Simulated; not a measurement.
The system is MgTe.

```
Te Mg
1.0
     4.52000    0.00000    0.00000
    -2.26000    3.91443    0.00000
     0.00000    0.00000    7.33000
Te Mg
2 2
Direct
  0.66667 0.33333 0.88500
  0.33333 0.66667 0.38500
  0.66667 0.33333 0.50000
  0.33333 0.66667 0.00000
```

Program: an electronic-structure code. Alike in all runs: potentials or basis built-in PAW; cell as given; cutoff (eV) 420.

Order these runs on this cell by their band gap on the k mesh, lowest first.
A. level LDA; spin SOC, no magnetisation; k mesh 5 × 5 × 3; smearing fermi-dirac 0.05 eV; points for each segment of the path 14
B. level LDA; spin off; k mesh 7 × 7 × 4; smearing fermi-dirac 0.05 eV; points for each segment of the path 14
C. level PBE; spin off; k mesh 7 × 7 × 4; smearing gaussian 0.011 eV

A (2.08 eV), B (2.32 eV), C (2.56 eV).

Caveats: spin-orbit coupling is left out, which moves the levels of the heavy elements (some runs); odd divisions of the mesh miss points on the zone boundary, where band edges often lie, so the gap on the mesh can be too wide (some runs).

Wall-clock times with 4 atoms in the input: PBE single point, 4.6 s; LDA band structure, 23 s; LDA band structure with spin-orbit coupling, 2.7 min. They ran on one thread of Intel Xeon at 2.3 GHz. This isn't a like-for-like benchmark. The hosts were shared with other jobs. The program was a development build.
